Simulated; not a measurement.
The system is LaSb.

```
CELL_PARAMETERS angstrom
0.00000 3.24500 3.24500
3.24500 0.00000 3.24500
3.24500 3.24500 0.00000
ATOMIC_POSITIONS crystal
La 0.00000 0.00000 0.00000
Sb 0.50000 0.50000 0.50000
```

```yaml
Program: an electronic-structure code
Task: relaxation of cell and atoms
Functional: BLYP
Dispersion: D4
Potentials_or_basis: all-electron LAPW, scalar-relativistic
Basis_error_allowed: 0.001 eV/atom
k_mesh: 7 × 7 × 7
Occupations: fermi-dirac, width 0.05 eV
Spin: no spin polarisation
```

At the start: volume 34.17 Å³/atom.

Problem. Where does the relaxation end?

Solution. Over 4 steps the energy falls by 2.0 meV/atom and the volume is 34.82 Å³/atom (+1.9 %); space group Fm-3m (No. 225, to 0.05 Å).

Step by step:
| step | energy change (eV) | largest force (eV/Å) | volume (Å³) |
| --- | --- | --- | --- |
| 1 | 0.0000 | 0.0000 | 68.34 |
| 2 | -0.0023 | 0.0000 | 70.47 |
| 3 | -0.0040 | 0.0000 | 69.64 |
| 4 | -0.0040 | 0.0000 | 69.64 |

Final structure:
```xyz
2
Lattice="0.0000 3.2654 3.2654 3.2654 0.0000 3.2654 3.2654 3.2654 0.0000" Properties=species:S:1:pos:R:3 pbc="T T T"
La    0.0000    0.0000    0.0000
Sb    3.2654    3.2654    3.2654
```

The BLYP+D4 cell relaxation behind this (2 atoms in its input) needed 18 s (wall time) on 2 threads of Arm Neoverse V1, with a peak memory of 0.3 GiB. Launch command: `dft run input.yaml --threads 2 --pin off --max-ram 6144MiB --backend cpu --events-out ev --progress --plain --runs-dir out`. The host was shared, so the time is rough. The program was a development build.
